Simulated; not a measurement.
# Ti: band edges up the ladder, part 1 of 2

Aim: the band edges of Ti at several levels of theory, all at one geometry, and what each level costs.

Computed with an electronic-structure code (DFT PBEsol, scalar-relativistic, plane waves, PAW, unless a step's input says otherwise).

That is the level of the relaxation; later steps name their own.

**What was measured.**

“Impact of oxygen ordering on titanium lattice parameters”, 2024, arxiv:2402.07147 reports, for a bulk crystal of Ti at 298 K: lattice constant a 2.9536 ± 0.0001 Å; lattice constant c 4.685 ± 0.0001 Å.

How close the calculation comes is told below.

### Step 1. Starting point

It takes space group P6_3/mmc (No. 194, hexagonal). The conventional cell has a = 2.927 Å, b = 2.927 Å, c = 4.753 Å, α = 90.00°, β = 90.00°, γ = 120.00°. Around Ti (site symmetry -6m2) lie 12 Ti at 2.92 to 2.93 Å.

Structure file:

```
CELL_PARAMETERS angstrom
2.92738 0.00000 0.00000
-1.46369 2.53519 0.00000
0.00000 0.00000 4.75260
ATOMIC_POSITIONS crystal
Ti 0.33333 0.66667 0.25000
Ti 0.66667 0.33333 0.75000
```

### Step 2. Quick check of gap, pressure and forces

Contents of input.yaml:

```yaml
crystal:
  lattice:
    - [2.92738038, 0.0, 0.0]
    - [-1.46369019, 2.53518577, 0.0]
    - [0.0, 0.0, 4.75260336]
  atoms:
    - { symbol: Ti, position: [0.33333333, 0.66666667, 0.25] }
    - { symbol: Ti, position: [0.66666667, 0.33333333, 0.75] }
basis:
  ecutwfc: 420
kpoints:
  mp_grid: { grid: [9, 9, 4] }
hamiltonian:
  xc: pbesol
scf:
  occupations: { method: gaussian, width: 0.1 }
output:
  forces: true
  stress: true
  eigenvalues: true
```

Started as:

```sh
$ dft run input.yaml --threads 1 --pin off --max-ram 2560MiB --backend cpu --events-out ev --progress --plain --runs-dir out
```

What it wrote, shortened:

```text
Warning: RAYON_NUM_THREADS=1 ignored (pool sized by the plan → 1); use --threads N
[...]
Pseudopotentials: kind: paw
Pseudopotential: Ti, paw, valence charge 12, recommended cutoff 420 eV (normal), Ti.paw
Functional definition: PBEsol
[...]
Crystal: 2 atoms, lattice volume = 35.271 Å³
Basis set: ecut = 420 eV, 699 PW (Γ), exchange–correlation on 40×40×64 points (8 copies of the dense FFT grid, shifted against one another)
Bands: 16, of which v1, the nominal top of the filled ones, is band 12 counted from 1 (11 counted from 0)
Symmetry: 24 space group operations
Space group: P63/mmc (ITA 194), of the structure as read, at distance tolerance 3.3e-5 Å
k-points: 36 of 324
[...]
SCF iter   1: F=—  HF=-4947.768955 eV  |F-HF|=—  |Δ(HF+E_count)|=         —  Δρ=8.01e-3  dr2=1.67e-2  ethr=1.77e-3  ⟨swp⟩=3.6  Hψ=2289  notcnv=0
[...]
SCF iter   6: F=-4947.763557 eV  HF=-4947.763557 eV  |F-HF|=7.28e-12  |Δ(HF+E_count)|=   1.16e-9  Δρ=2.38e-7  dr2=1.20e-11  ethr=1.56e-11  ⟨swp⟩=1.3  Hψ=1782  notcnv=0
[...]
SCF converged after 6 iterations
Free energy (F): -4947.763557 eV
[...]
E sigma→0 (E₀):  -4947.758102 eV
Entropy (-TS):   -0.010910 eV (-5.455 meV/atom)
Fermi energy:    12.984918 eV
[...]
--- Forces (eV/Å), atoms counted from 1 ---
  atom   1  Ti     0.00000000     0.00000000    -0.00000000
  atom   2  Ti    -0.00000000    -0.00000000     0.00000000
[...]
--- Stress (GPa, compression-positive) ---
       -4.619037       0.000000       0.000000
        0.000000      -4.619037       0.000000
        0.000000       0.000000      -8.289449
  P = ⅓ Tr σ = -5.8425 GPa (-58.425 kbar)
--- Band table (eV; the first three rows and the last of 36) ---
  k-point 0: bands = ["-43.5872", "-43.4667", "-20.2610", "-19.6395", "-19.6395", "-19.6073", "-19.5534", "-19.5534", "6.8565", "10.3413", "13.5275", "13.7494", "13.8126", "13.8126", "14.2629", "14.2629"]
[...]
```

It took 1.3 s on 1 thread of Arm Neoverse V2, shared host; peak memory 0.28 GiB.

The probe gives pressure -5.8 GPa, largest force 0.00 eV/Å, gap on this mesh none (metal). By this gap the next run takes a mesh of 18×18×10.

### Step 3. Relaxing cell and atoms

input.yaml, as its differences from that of step 2:

```diff
@@ -11,3 +11,3 @@
 kpoints:
-  mp_grid: { grid: [9, 9, 4] }
+  mp_grid: { grid: [18, 18, 10] }
 hamiltonian:
@@ -20 +20,6 @@
   eigenvalues: true
+relax:
+  adjacent_minimum: "off"
+  f_tol: 0.005
+  max_steps: 80
+  cell: { stress_tol: 0.05 }
```

Started as:

```sh
$ dft run input.yaml --threads 1 --pin off --max-ram 2560MiB --backend cpu --events-out ev --progress --plain --runs-dir out
```

What it wrote:

```text
Warning: RAYON_NUM_THREADS=1 ignored (pool sized by the plan → 1); use --threads N
Engine: dft, aarch64-unknown-linux-gnu
Pseudopotentials: kind: paw
Pseudopotential: Ti, paw, valence charge 12, recommended cutoff 420 eV (normal), Ti.paw
Functional definition: PBEsol
  exchange = pbesol_x
  correlation = pbesol_c
Crystal: 2 atoms, lattice volume = 35.271 Å³
Basis set: ecut = 420 eV, 699 PW (Γ), exchange–correlation on 40×40×64 points (8 copies of the dense FFT grid, shifted against one another)
Bands: 16, of which v1, the nominal top of the filled ones, is band 12 counted from 1 (11 counted from 0)
Symmetry: 24 space group operations
Space group: P63/mmc (ITA 194), of the structure as read, at distance tolerance 3.3e-5 Å
k-points: 222 of 3240
Non-local potential: Ti, projectors of the file, l = 0: 3, l = 1: 2, l = 2: 3, l = 3: 1
PAW form: soft (Blöchl's): semilocal exchange-correlation on the pseudo side does not see the compensation charge
PAW frozen core: Ti, regenerated for the run's functional, and the local potential with it (the file was generated under x = pbe(κ = 0.804, μ = 0.2195149727645171), c = pbe(β = 0.06672455060314922))
PAW one-centre angular grid: Ti, 590 points (default); XC on 64 Gauss nodes
Initial density: superposition of atomic densities (neutral atoms: chi_scale 0, normalization atom), corrected by the library's trained network
Initial wavefunctions: pseudopotential atomic-orbital guess
Functional: x = pbesol(κ = 0.804, μ = 0.12345679012345678), c = pbesol(β = 0.046)
SCF iter   1: F=—  HF=-4947.763989 eV  |F-HF|=—  |Δ(HF+E_count)|=         —  Δρ=7.98e-3  dr2=1.69e-2  ethr=1.77e-3  ⟨swp⟩=3.6  Hψ=14246  notcnv=0
preconditioner: auto → none  [metal: Δε(μ)=0.012 eV  Ē_g=2.823 eV  σ=0.100 eV  W_gap=0.07  n_scr=8 (ndim 8)  ℏωp=17.7 eV  f_vac=0.000  D(μ)=1.93/eV (n_scr^D=22)  sad-step TF]
SCF iter   2: F=—  HF=-4947.759102 eV  |F-HF|=—  |Δ(HF+E_count)|=   4.89e-3  Δρ=3.50e-3  dr2=3.35e-3  ethr=7.06e-5  ⟨swp⟩=2.2  Hψ=6377  notcnv=0  defer=6
SCF iter   3: F=—  HF=-4947.758240 eV  |F-HF|=—  |Δ(HF+E_count)|=   8.62e-4  Δρ=3.28e-4  dr2=1.14e-5  ethr=1.40e-5  ⟨swp⟩=3.0  Hψ=6395  notcnv=0  defer=6
SCF iter   4: F=—  HF=-4947.758259 eV  |F-HF|=—  |Δ(HF+E_count)|=   1.92e-5  Δρ=3.84e-5  dr2=1.55e-7  ethr=4.75e-8  ⟨swp⟩=2.0  Hψ=5920  notcnv=0  defer=6
iter 5 did not close the SCF: its close was put off for the readings that it lacked (scf_convergence_deferred on its scf_iter line)
SCF iter   5: F=-4947.758259 eV  HF=-4947.758259 eV  |F-HF|=1.74e-8  |Δ(HF+E_count)|=   2.16e-7  Δρ=8.60e-6  dr2=2.11e-8  ethr=6.47e-10  ⟨swp⟩=2.4  Hψ=6282  notcnv=0  defer=6
SCF iter   6: F=-4947.758259 eV  HF=-4947.758259 eV  |F-HF|=1.40e-10  |Δ(HF+E_count)|=   7.33e-9  Δρ=1.04e-6  dr2=2.26e-10  ethr=8.79e-11  ⟨swp⟩=1.2  Hψ=11039  notcnv=0
SCF 1 converged in 6 iterations: F = -4947.758259 eV  dr2 = 2.26e-10
relax step   1: F+E_penalty+E_count = -4947.75825947 eV  Δ(F+E_penalty+E_count) = +0.000e0 eV  max|allowed force component| = 2.961e-16 eV/Å  Δτ_max = 0.0000 Å  P = -5.783 GPa  Ω = 35.271 Å³  (6 SCF iters, dr2 threshold 1.00e-7 eV, accepted)
Crystal: 2 atoms, lattice volume = 31.801 Å³
Basis set: ecut = 420 eV, 615 PW (Γ), exchange–correlation on 40×40×64 points (8 copies of the dense FFT grid, shifted against one another)
Initial density: handed on by an earlier stage of this run
Initial wavefunctions: those handed on with the density
iter 1 solved again at ethr=2.19e-5 eV; its pass at ethr=3.10e-3 eV (dr2=5.26e-3 eV) is discarded
SCF iter   1: F=—  HF=-4947.765970 eV  |F-HF|=—  |Δ(HF+E_count)|=         —  Δρ=4.17e-3  dr2=5.42e-3  ethr=2.19e-5  ⟨swp⟩=1.0  Hψ=24078  notcnv=0
preconditioner: auto → none  [metal: Δε(μ)=0.007 eV  Ē_g=3.068 eV  σ=0.100 eV  W_gap=0.04  n_scr=8 (ndim 8)  ℏωp=18.6 eV  f_vac=0.000  D(μ)=1.74/eV (n_scr^D=22)]
SCF iter   2: F=—  HF=-4947.765402 eV  |F-HF|=—  |Δ(HF+E_count)|=   5.69e-4  Δρ=1.39e-3  dr2=2.69e-4  ethr=2.19e-5  ⟨swp⟩=2.3  Hψ=5037  notcnv=0
SCF iter   3: F=—  HF=-4947.765740 eV  |F-HF|=—  |Δ(HF+E_count)|=   3.38e-4  Δρ=4.17e-4  dr2=2.22e-5  ethr=1.12e-6  ⟨swp⟩=2.1  Hψ=4426  notcnv=0
SCF iter   4: F=—  HF=-4947.765770 eV  |F-HF|=—  |Δ(HF+E_count)|=   3.02e-5  Δρ=4.19e-5  dr2=4.68e-7  ethr=9.25e-8  ⟨swp⟩=2.2  Hψ=4695  notcnv=0
iter 5 did not close the SCF: its close was put off for the readings that it lacked (scf_convergence_deferred on its scf_iter line)
SCF iter   5: F=-4947.765770 eV  HF=-4947.765770 eV  |F-HF|=8.96e-10  |Δ(HF+E_count)|=   5.76e-8  Δρ=2.28e-6  dr2=1.14e-9  ethr=1.95e-9  ⟨swp⟩=2.0  Hψ=4286  notcnv=0
SCF iter   6: F=-4947.765770 eV  HF=-4947.765770 eV  |F-HF|=7.28e-12  |Δ(HF+E_count)|=  3.18e-11  Δρ=2.75e-7  dr2=1.19e-11  ethr=4.73e-12  ⟨swp⟩=1.1  Hψ=10804  notcnv=0
SCF 2 converged in 6 iterations: F = -4947.765770 eV  dr2 = 1.19e-11
relax step   2: F+E_penalty+E_count = -4947.76577013 eV  Δ(F+E_penalty+E_count) = -7.511e-3 eV  max|allowed force component| = 5.274e-16 eV/Å  Δτ_max = 0.0000 Å  P = +6.592 GPa  Ω = 31.801 Å³  energy of the carried Pulay correction = +2.089e-4 eV  (6 SCF iters, dr2 threshold 2.00e-7 eV, accepted)
Crystal: 2 atoms, lattice volume = 33.540 Å³
Basis set: ecut = 420 eV, 639 PW (Γ), exchange–correlation on 40×40×64 points (8 copies of the dense FFT grid, shifted against one another)
iter 1 solved again at ethr=5.56e-6 eV; its pass at ethr=3.10e-3 eV (dr2=1.33e-3 eV) is discarded
SCF iter   1: F=—  HF=-4947.797836 eV  |F-HF|=—  |Δ(HF+E_count)|=         —  Δρ=2.02e-3  dr2=1.38e-3  ethr=5.56e-6  ⟨swp⟩=1.2  Hψ=23704  notcnv=0
preconditioner: auto → none  [metal: Δε(μ)=0.014 eV  Ē_g=2.901 eV  σ=0.100 eV  W_gap=0.08  n_scr=8 (ndim 8)  ℏωp=18.1 eV  f_vac=0.000  D(μ)=1.84/eV (n_scr^D=22)]
SCF iter   2: F=—  HF=-4947.797757 eV  |F-HF|=—  |Δ(HF+E_count)|=   7.90e-5  Δρ=7.09e-4  dr2=7.19e-5  ethr=5.56e-6  ⟨swp⟩=2.2  Hψ=4779  notcnv=0
SCF iter   3: F=—  HF=-4947.797831 eV  |F-HF|=—  |Δ(HF+E_count)|=   7.42e-5  Δρ=2.21e-4  dr2=6.86e-6  ethr=3.00e-7  ⟨swp⟩=2.2  Hψ=4702  notcnv=0
iter 4 did not close the SCF: its close was put off for the readings that it lacked (scf_convergence_deferred on its scf_iter line)
SCF iter   4: F=-4947.797852 eV  HF=-4947.797852 eV  |F-HF|=2.92e-8  |Δ(HF+E_count)|=   2.04e-5  Δρ=2.15e-5  dr2=1.40e-7  ethr=2.86e-8  ⟨swp⟩=2.3  Hψ=4879  notcnv=0
iter 5 did not close the SCF: its close was put off for the readings that it lacked (scf_convergence_deferred on its scf_iter line)
SCF iter   5: F=-4947.797852 eV  HF=-4947.797852 eV  |F-HF|=9.17e-10  |Δ(HF+E_count)|=   4.01e-9  Δρ=2.44e-6  dr2=1.20e-9  ethr=5.82e-10  ⟨swp⟩=2.0  Hψ=4337  notcnv=0
SCF iter   6: F=-4947.797852 eV  HF=-4947.797852 eV  |F-HF|=3.64e-12  |Δ(HF+E_count)|=  4.29e-10  Δρ=2.55e-7  dr2=5.66e-12  ethr=5.00e-12  ⟨swp⟩=1.1  Hψ=10756  notcnv=0
SCF 3 converged in 6 iterations: F = -4947.797852 eV  dr2 = 5.66e-12
relax step   3: F+E_penalty+E_count = -4947.79785171 eV  Δ(F+E_penalty+E_count) = -3.208e-2 eV  max|allowed force component| = 7.401e-16 eV/Å  Δτ_max = 0.0000 Å  P = -0.343 GPa  Ω = 33.540 Å³  energy of the carried Pulay correction = +1.017e-4 eV  (6 SCF iters, dr2 threshold 2.00e-7 eV, accepted)
Crystal: 2 atoms, lattice volume = 33.450 Å³
Basis set: ecut = 420 eV, 627 PW (Γ), exchange–correlation on 40×40×64 points (8 copies of the dense FFT grid, shifted against one another)
iter 1 solved again at ethr=2.94e-8 eV; its pass at ethr=3.10e-3 eV (dr2=7.06e-6 eV) is discarded
SCF iter   1: F=—  HF=-4947.798332 eV  |F-HF|=—  |Δ(HF+E_count)|=         —  Δρ=2.06e-4  dr2=9.95e-6  ethr=2.94e-8  ⟨swp⟩=2.6  Hψ=23926  notcnv=0
preconditioner: auto → none  [metal: Δε(μ)=0.018 eV  Ē_g=2.921 eV  σ=0.100 eV  W_gap=0.10  n_scr=8 (ndim 8)  ℏωp=18.2 eV  f_vac=0.000  D(μ)=1.82/eV (n_scr^D=22)]
SCF iter   2: F=—  HF=-4947.798305 eV  |F-HF|=—  |Δ(HF+E_count)|=   2.78e-5  Δρ=8.67e-5  dr2=8.83e-7  ethr=2.94e-8  ⟨swp⟩=2.6  Hψ=5489  notcnv=0
iter 3 did not close the SCF: its close was put off for the readings that it lacked (scf_convergence_deferred on its scf_iter line)
SCF iter   3: F=-4947.798305 eV  HF=-4947.798305 eV  |F-HF|=2.86e-8  |Δ(HF+E_count)|=   2.82e-7  Δρ=2.22e-5  dr2=5.32e-8  ethr=3.68e-9  ⟨swp⟩=2.0  Hψ=4894  notcnv=0
iter 4 did not close the SCF: its close was put off for the readings that it lacked (scf_convergence_deferred on its scf_iter line)
SCF iter   4: F=-4947.798305 eV  HF=-4947.798305 eV  |F-HF|=8.30e-10  |Δ(HF+E_count)|=   4.11e-8  Δρ=2.87e-6  dr2=1.17e-9  ethr=2.22e-10  ⟨swp⟩=2.0  Hψ=4375  notcnv=0
iter 5 did not close the SCF: its close was put off for the readings that it lacked (scf_convergence_deferred on its scf_iter line)
SCF iter   5: F=-4947.798305 eV  HF=-4947.798305 eV  |F-HF|=1.46e-11  |Δ(HF+E_count)|=  9.96e-10  Δρ=3.30e-7  dr2=2.74e-11  ethr=4.85e-12  ⟨swp⟩=2.2  Hψ=4394  notcnv=0
SCF iter   6: F=-4947.798305 eV  HF=-4947.798305 eV  |F-HF|=1.82e-12  |Δ(HF+E_count)|=  7.28e-12  Δρ=3.06e-8  dr2=1.31e-13  ethr=1.00e-12  ⟨swp⟩=1.1  Hψ=8154  notcnv=0
SCF 4 converged in 6 iterations: F = -4947.798305 eV  dr2 = 1.31e-13
relax step   4: F+E_penalty+E_count = -4947.79830489 eV  Δ(F+E_penalty+E_count) = -4.532e-4 eV  max|allowed force component| = 1.018e-16 eV/Å  Δτ_max = 0.0000 Å  P = -0.009 GPa  Ω = 33.450 Å³  energy of the carried Pulay correction = +1.072e-4 eV  (6 SCF iters, dr2 threshold 2.00e-7 eV, accepted)
Crystal: 2 atoms, lattice volume = 33.452 Å³
iter 1 solved again at ethr=3.12e-9 eV; its pass at ethr=3.10e-3 eV (dr2=7.48e-7 eV) is discarded
SCF iter   1: F=—  HF=-4947.798386 eV  |F-HF|=—  |Δ(HF+E_count)|=         —  Δρ=9.19e-5  dr2=1.17e-6  ethr=3.12e-9  ⟨swp⟩=3.4  Hψ=25291  notcnv=0
preconditioner: auto → none  [metal: Δε(μ)=0.016 eV  Ē_g=2.920 eV  σ=0.100 eV  W_gap=0.09  n_scr=8 (ndim 8)  ℏωp=18.2 eV  f_vac=0.000  D(μ)=1.82/eV (n_scr^D=22)]
SCF iter   2: F=—  HF=-4947.798358 eV  |F-HF|=—  |Δ(HF+E_count)|=   2.79e-5  Δρ=4.40e-5  dr2=1.85e-7  ethr=3.12e-9  ⟨swp⟩=1.5  Hψ=3958  notcnv=0
iter 3 did not close the SCF: its close was put off for the readings that it lacked (scf_convergence_deferred on its scf_iter line)
SCF iter   3: F=-4947.798358 eV  HF=-4947.798358 eV  |F-HF|=8.02e-10  |Δ(HF+E_count)|=   3.72e-8  Δρ=4.80e-6  dr2=2.01e-9  ethr=7.72e-10  ⟨swp⟩=1.5  Hψ=3789  notcnv=0
iter 4 did not close the SCF: its close was put off for the readings that it lacked (scf_convergence_deferred on its scf_iter line)
SCF iter   4: F=-4947.798358 eV  HF=-4947.798358 eV  |F-HF|=1.27e-11  |Δ(HF+E_count)|=   1.09e-9  Δρ=8.80e-7  dr2=1.03e-10  ethr=8.39e-12  ⟨swp⟩=3.0  Hψ=6431  notcnv=0
iter 5 did not close the SCF: its close was put off for the readings that it lacked (scf_convergence_deferred on its scf_iter line)
SCF iter   5: F=-4947.798358 eV  HF=-4947.798358 eV  |F-HF|=5.46e-12  |Δ(HF+E_count)|=  2.18e-11  Δρ=2.00e-7  dr2=9.28e-12  ethr=1.00e-12  ⟨swp⟩=2.4  Hψ=5034  notcnv=0
SCF iter   6: F=-4947.798358 eV  HF=-4947.798358 eV  |F-HF|=2.73e-12  |Δ(HF+E_count)|=  1.82e-12  Δρ=2.05e-8  dr2=5.98e-14  ethr=1.00e-12  ⟨swp⟩=1.0  Hψ=8088  notcnv=0
SCF 5 converged in 6 iterations: F = -4947.798358 eV  dr2 = 5.98e-14
relax step   5: F+E_penalty+E_count = -4947.79835772 eV  Δ(F+E_penalty+E_count) = -5.283e-5 eV  max|allowed force component| = 4.441e-16 eV/Å  Δτ_max = 0.0000 Å  P = -0.010 GPa  Ω = 33.452 Å³  energy of the carried Pulay correction = +1.071e-4 eV  (6 SCF iters, dr2 threshold 1.12e-7 eV, accepted)
Initial wavefunctions: pseudopotential atomic-orbital guess (no wavefunctions were taken with the density)
iter 1 solved again at ethr=8.85e-10 eV; its pass at ethr=3.10e-3 eV (dr2=2.12e-7 eV) is discarded
SCF iter   1: F=—  HF=-4947.798271 eV  |F-HF|=—  |Δ(HF+E_count)|=         —  Δρ=3.95e-5  dr2=6.86e-8  ethr=8.85e-10  ⟨swp⟩=3.0  Hψ=24826  notcnv=0
SCF iter   2: F=—  HF=-4947.798243 eV  |F-HF|=—  |Δ(HF+E_count)|=   2.78e-5  Δρ=1.91e-5  dr2=1.53e-8  ethr=2.86e-10  ⟨swp⟩=2.1  Hψ=5994  notcnv=0
SCF iter   3: F=—  HF=-4947.798243 eV  |F-HF|=—  |Δ(HF+E_count)|=   1.25e-8  Δρ=2.53e-6  dr2=9.35e-10  ethr=6.38e-11  ⟨swp⟩=2.1  Hψ=4453  notcnv=0
SCF iter   4: F=—  HF=-4947.798243 eV  |F-HF|=—  |Δ(HF+E_count)|=  3.00e-11  Δρ=5.64e-7  dr2=2.65e-11  ethr=3.90e-12  ⟨swp⟩=2.2  Hψ=5825  notcnv=0
iter 5 did not close the SCF: its close was put off for the readings that it lacked (scf_convergence_deferred on its scf_iter line)
SCF iter   5: F=-4947.798243 eV  HF=-4947.798243 eV  |F-HF|=9.09e-13  |Δ(HF+E_count)|=  2.09e-11  Δρ=6.31e-8  dr2=8.07e-13  ethr=1.00e-12  ⟨swp⟩=1.0  Hψ=3552  notcnv=0
SCF iter   6: F=-4947.798243 eV  HF=-4947.798243 eV  |F-HF|=1.82e-12  |Δ(HF+E_count)|=  1.82e-12  Δρ=5.44e-9  dr2=3.84e-15  ethr=1.00e-12  ⟨swp⟩=3.0  Hψ=12287  notcnv=0
SCF 6 converged in 6 iterations: F = -4947.798243 eV  dr2 = 3.84e-15
relax step   6: F+E_penalty+E_count = -4947.79824277 eV  Δ(F+E_penalty+E_count) = +1.149e-4 eV  max|allowed force component| = 3.608e-16 eV/Å  Δτ_max = 0.0000 Å  P = -0.007 GPa  Ω = 33.452 Å³  stress off target by 6.93e-3 GPa  SCF on the basis re-selected at this cell (its energy is not comparable with the rows above)  (6 SCF iters)
basis re-selected at this cell: Δ(F+E_penalty+E_count) = +1.149e-4 eV, ΔP = +0.004 GPa vs the last step (what re-selecting the basis moved, of the pressure what is left beyond the Pulay correction that the steps carried, after the strain that the cell walked since its last selection, with what the two solves' SCF thresholds leave and, on support functions, any second-order correction that the steps lacked; it is no measure of the basis error at this ecutwfc). This SCF's stress stands 6.93e-3 GPa from its target on what of the cell is left free (relax.cell.stress_tol is 5.00e-2 GPa) and its largest allowed force component is 3.61e-16 eV/Å (relax.f_tol is 5.00e-3 eV/Å): within both
SCF converged after 6 iterations
Free energy (F): -4947.798243 eV
Harris-Foulkes:  -4947.798243 eV  (|F-HF|=1.82e-12)
Internal energy: -4947.789125 eV  (E = F + TS)
E sigma→0 (E₀):  -4947.793684 eV
Entropy (-TS):   -0.009118 eV (-4.559 meV/atom)
Fermi energy:    13.864708 eV
--- Per-component energies (eV) ---
  E_band       = -300.191373
  E_kinetic    = 546.102050
  E_local      = -1584.909134  (includes V_loc(G=0)·N_el)
  E_nonlocal   = 18.765496
  E_hartree    = 652.364005
  E_xc         = -193.880301
  E_vxc        = -243.647742  (∫ρ·V_xc dr)
  E_paw        = -2045.108527  (= ΣΔE_a)
  E_vpaw       = -341.230266  (= ΣTr[D̂ρ^β])
  E_aug_tail   = 0.000211  (compensation charges beyond the density's cutoff)
  E_ewald      = -2341.401693
  E_core_change = 0.278769  (= ΣΔE_core)
  E_smearing   = -0.009118  (= −TS)
  E_closure    = 0.000000  (closes the sum)
  Σ components = -4947.798243   (vs F -4947.798243, Δ=0.00e0)
--- Forces (eV/Å), atoms counted from 1 ---
  atom   1  Ti     0.00000000    -0.00000000     0.00000000
  atom   2  Ti    -0.00000000     0.00000000    -0.00000000
  max |Σ_I F_I| component: 1.85e-17 eV/Å
--- Stress (GPa, compression-positive) ---
       -0.006405      -0.000000      -0.000000
        0.000000      -0.006405       0.000000
       -0.000000       0.000000      -0.006934
  P = ⅓ Tr σ = -0.0066 GPa (-0.066 kbar)
--- Band table (eV; the first three rows and the last of 222) ---
  k-point 0: bands = ["-42.6643", "-42.4997", "-19.4239", "-18.6899", "-18.6899", "-18.6063", "-18.5743", "-18.5743", "7.5835", "11.0726", "14.6513", "14.6513", "14.7407", "14.7875", "15.1843", "15.1843"]
  k-point 1: bands = ["-42.6603", "-42.5038", "-19.4047", "-18.6871", "-18.6871", "-18.6272", "-18.5772", "-18.5772", "7.6714", "11.0372", "14.5832", "14.6052", "14.6052", "14.7375", "15.1340", "15.1340"]
  k-point 2: bands = ["-42.6488", "-42.5156", "-19.3489", "-18.6877", "-18.6790", "-18.6790", "-18.5854", "-18.5854", "7.9299", "10.9001", "14.2368", "14.5229", "14.5229", "14.5959", "15.0033", "15.0033"]
  k-point 221: bands = ["-42.4856", "-42.4856", "-19.2118", "-19.2118", "-19.0017", "-19.0017", "-18.7169", "-18.7169", "12.5530", "12.5530", "12.7183", "12.7183", "13.6612", "13.6612", "15.6038", "15.6038"]
--- Relaxed structure (5 steps of the walk, 5 accepted, 1 SCFs on fresh bases) ---
  F+E_penalty+E_count = -4947.79824277 eV   max|allowed force component| = 3.608e-16 eV/Å   (the final SCF, on the basis selected at the relaxed cell)
  cell:  # Å, volume = 33.4518 Å³
    - [2.900796957150543, -2.292194892706954e-34, 2.3401050172931683e-18]
    - [-1.4503984785752715, 2.51216385611297, -1.1700525086465843e-18]
    - [3.799161549435491e-18, 0.0, 4.590442723239651]
  atoms:
    - { symbol: Ti, position: [0.3333333333333333, 0.6666666666666666, 0.24999999999999997] }
    - { symbol: Ti, position: [0.6666666666666666, 0.3333333333333333, 0.7499999999999999] }
```

Run time: 40 s. Hardware: 1 thread of Arm Neoverse V2, shared host; peak memory 0.4 GiB.

Step by step:

| step | energy from step 1 (eV/cell) | largest force component (eV/Å) | pressure (GPa) | volume (Å³) |
| --- | --- | --- | --- | --- |
| 1 | 0.0000 | 0.0000 | -5.78 | 35.27 |
| 2 | -0.0075 | 0.0000 | 6.59 | 31.80 |
| 3 | -0.0396 | 0.0000 | -0.34 | 33.54 |
| 4 | -0.0400 | 0.0000 | -0.01 | 33.45 |
| 5 | -0.0401 | 0.0000 | -0.01 | 33.45 |
| 6 | -0.0400 | 0.0000 | -0.01 | 33.45 |

Step 1 is the start. Step 6 repeats the geometry before it on a plane-wave basis chosen anew for that cell, so its energy need not be comparable with the rows above.

|  | before | after | change |
| --- | --- | --- | --- |
| a (Å) | 2.927 | 2.901 | -0.9 % |
| b (Å) | 2.927 | 2.901 | -0.9 % |
| c (Å) | 4.753 | 4.590 | -3.4 % |
| volume (Å³/atom) | 17.64 | 16.73 | -5.2 % |
| shortest distance (Å) | 2.916 | 2.841 | -2.6 % |
| space group (0.01 Å) | P6_3/mmc | P6_3/mmc | same |

The run keeps the 24 symmetry operations of the start, so it could not have lowered the symmetry.

(Continued in part 2 of 2.)
